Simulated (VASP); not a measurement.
GdZnSi, 3 atoms in the cell. The structure is hexagonal, space group P-6m2 (No. 187). Conventional cell: a = 4.109 Å, b = 4.109 Å, c = 4.113 Å, α = 90.00°, β = 90.00°, γ = 120.00°. Gd (site symmetry -6m2) is surrounded by 6 Zn at 3.14 Å and 6 Si at 3.14 Å. Zn (site symmetry -6m2) has 3 Si at 2.37 Å as nearest neighbours. Around Si (site symmetry -6m2) lie 3 Zn at 2.37 Å. The cell comes from a database or a generator and needn't be the stable form of this composition.

```yaml
Program: VASP 6.6.1
Task: single point
Functional: PBE
Potentials_or_basis: VASP PAW PBE potentials, release 64 (Gd, Zn, Si)
Cutoff: 520 eV
k_mesh: 6 × 6 × 4
Occupations: gaussian, width 0.1 eV
Spin: collinear spin, typed start
Starting_moments: "[-7.0, 0.0, 0.0] μB"
Dipole_correction: no
Further_INCAR_settings: ALGO = Normal; EDIFF = 1e-07; NBANDS = 28
```

Potentials or basis: VASP PAW PBE potentials, release 64 (Gd, Zn, Si).

Launch:

```console
$ cat potpaw_PBE.64/Gd/POTCAR potpaw_PBE.64/Zn/POTCAR potpaw_PBE.64/Si/POTCAR > POTCAR
$ mpirun -np 1 vasp_std > vasp.out
```

Hardware: 1 thread of Intel(R) Xeon(R) Platinum 8259CL CPU @ 2.50GHz (Skylake/Cascade Lake) (shared host).

Task: Estimate the wall time of this run.

Result: Run time: 6.1 min on 1 thread of Intel(R) Xeon(R) Platinum 8259CL CPU @ 2.50GHz (Skylake/Cascade Lake) (shared host), peak memory 0.25 GiB. Counts: scf iterations 83, k points 21.
